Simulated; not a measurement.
## MnSe under changes of volume

One of the cells (24.642 Å³/atom); the others are scaled copies at fixed shape and fractional positions:

```
Se Mn
1.0
     0.00000    2.91000    2.91000
     2.91000    0.00000    2.91000
     2.91000    2.91000    0.00000
Se Mn
1 1
Direct
  0.75000 0.75000 0.75000
  0.00000 0.00000 0.00000
```

| Property | Result |
| --- | --- |
| Program | unnamed code |
| Functional | PBEsol |
| Potentials or basis | built-in PAW |
| Cutoff | 420 eV (not typed: the program's choice for these potentials) |
| k mesh | 8 × 8 × 8 |
| Occupations | fermi-dirac, width 0.05 eV |
| Spin | collinear spin, ferromagnetic start |
| Starting moments | [0.0, 4.0] μB |

```tsv
volume (Å³/atom)	energy over the lowest point (meV/atom)	pressure (GPa)	moment (μB per cell)
23.164	?	?	?
23.656	4.55	1.5	4.79
24.149	0.80	0.6	4.84
24.642	0.00	-0.3	4.87
25.135	2.27	-1.2	4.90
25.628	6.83	-1.9	4.94
26.121	13.35	-2.6	4.97
```

Q: What does the run at 23.164 Å³/atom give?

A: Energy over the lowest point 10.63 meV/atom; pressure 2.3 GPa; moment 4.71 μB per cell.

Worked out: A Birch-Murnaghan fit of order 3 (a polynomial in V^(-2/3)) to the other rows has its minimum at 24.50 Å³/atom with B0 = V·E''(V) = 47 GPa and B' = 6.6. It gives 12.17 meV/atom at 23.164 Å³/atom, against the run's 10.63, and -dE/dV = 3.1 GPa, against 2.3. A straight line through the other rows of the moment, of slope 0.0713 μB per Å³/atom, extrapolates to 4.76 μB, against the run's 4.71.

Energies are extrapolated to zero smearing.

Caveats: a cell with one magnetic atom can't hold antiferromagnetic order, which such compounds often take; the PAW data sets come from PBE, with cores solved anew for the run's functional, which leaves a small shift of forces and pressure.

Timing: 7 timed runs behind this (PBEsol single point; inputs of 2 atoms) took 4.7 to 5.6 s of wall time each (median 5 s), on 2 threads of Arm Neoverse V2. Launch command: `dft run input.yaml --threads 2 --pin off --max-ram 5632MiB --backend cpu --events-out ev --progress --plain --runs-dir out`. The hosts were shared, and the program was a development build.
